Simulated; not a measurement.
# Mn3Si: the effect of functional

Mn3Si:

```
Mn Si
1.0
     0.00000    2.87995    2.87995
     2.87995    0.00000    2.87995
     2.87995    2.87995    0.00000
Mn Si
3 1
Cartesian
  4.3199 4.3199 4.3199
  1.4400 1.4400 1.4400
  2.8799 2.8799 2.8799
  0.0000 0.0000 0.0000
```

The cell isn't the ideal one: volume scaled by 1.02.

Alike in all runs:

| Quantity | Value |
| --- | --- |
| Program | unnamed code |
| Task | single point |
| Potentials or basis | all-electron LAPW, scalar-relativistic |
| Cutoff | 278 eV (chosen from the basis error) |
| Basis error allowed | 0.002 eV/atom |
| k mesh | 8 × 8 × 8 |
| Occupations | fermi-dirac, width 0.05 eV |
| Spin | collinear spin, ferromagnetic start |
| Starting moments | [4.0, 4.0, 4.0, 0.0] μB |

| functional | pressure (GPa) | moment (μB) |
| --- | --- | --- |
| LDA | -25.9 | 1.03 |
| PBEsol | ? | ? |
| r2SCAN | -6.8 | 1.00 |

What does the run with functional PBEsol give?

Pressure -18.9 GPa; moment 1.01 μB.

Caveats: the starting moments weren't kept.

Wall times with 4 atoms in the input: LDA single point, 18 s; PBEsol single point, 19 s; r2SCAN single point, 4 min. They ran on 4 threads of Arm Neoverse V1. The times give a sense of scale, and aren't a controlled comparison. The hosts were shared, so the times are rough. The program was a development build.
